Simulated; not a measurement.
## What is wrong with this input? (Sn)

Someone meant to compute Sn with PBEsol, plane waves and PAW and wrote this input.

```yaml
crystal:
  lattice:
    - [-1.59075, 1.59075, 2.91565]
    - [1.59075, -1.59075, 2.91565]
    - [1.59075, 1.59075, -2.91565]
  atoms:
    - { symbol: Sn, position: [0.0, 0.0, 0.0] }
basis:
  ecutwfc: 420
kpoints:
  mp_grid: { grid: [18, 18, 18] }
hamiltonian:
  xc: PW91x
scf:
  occupations: { method: gaussian, width: 0.1 }
output:
  forces: true
  stress: true
  eigenvalues: true
```

Command:

```bash
dft run input.yaml --threads 1 --pin off --max-ram 2560MiB --backend cpu --events-out ev --progress --plain --runs-dir out
```

From the log:

```text
Error: YAML parse error: error: line 13 column 7: hamiltonian.xc: unknown variant `PW91x`, expected one of `lda`, `lda-pw`, `pw92`, `pbe`, `pbesol`, `rpbe`, `revpbe`, `blyp`, `pbe0`, `revpbe0`, `b3lyp`, `b3lyp5`, `hse06`, `wpbeh`, `hiss`, `lc_wpbe`, `cam_b3lyp`, `hf`, `r2scan`, `r2scanh`, `r2scan0`, `r2scan50`
  --> <input>:13:7
   |
11 |   mp_grid: { grid: [18, 18, 18] }
12 | hamiltonian:
13 |   xc: PW91x
   |       ^ hamiltonian.xc: unknown variant `PW91x`, expected one of `lda`, `lda-pw`, `pw92`, `pbe`, `pbesol`, `rpbe`, `revpbe`, `blyp`, `pbe0`, `revpbe0`, `b3lyp`, `b3lyp5`, `hse06`, `wpbeh`, `hiss`, `lc_wpbe`, `cam_b3lyp`, `hf`, `r2scan`, `r2scanh`, `r2scan0`, `r2scan50`
14 | scf:
15 |   occupations: { method: gaussian, width: 0.1 }
   |
```

**Question.** What is the cause?
A. One k-point for a metal
B. Too few SCF iterations allowed
C. A Hubbard U on a shell that the atom lacks
D. Starting moments without spin polarisation
E. A functional's name that the program doesn't know

**Answer.** E. The name isn't in the program's list. The cure is a listed name.

Fix:

```diff
 hamiltonian:
-  xc: PW91x
+  xc: pbesol
```

With the mended input the run converges and gives a pressure of -4.11 GPa, no gap.

The mended run took 23 s on 1 thread of Intel(R) Xeon(R) Processor @ 2.50GHz (Skylake/Cascade Lake), on a shared host, peak memory 0.45 GiB.

This form isn't the element's structure at ambient conditions.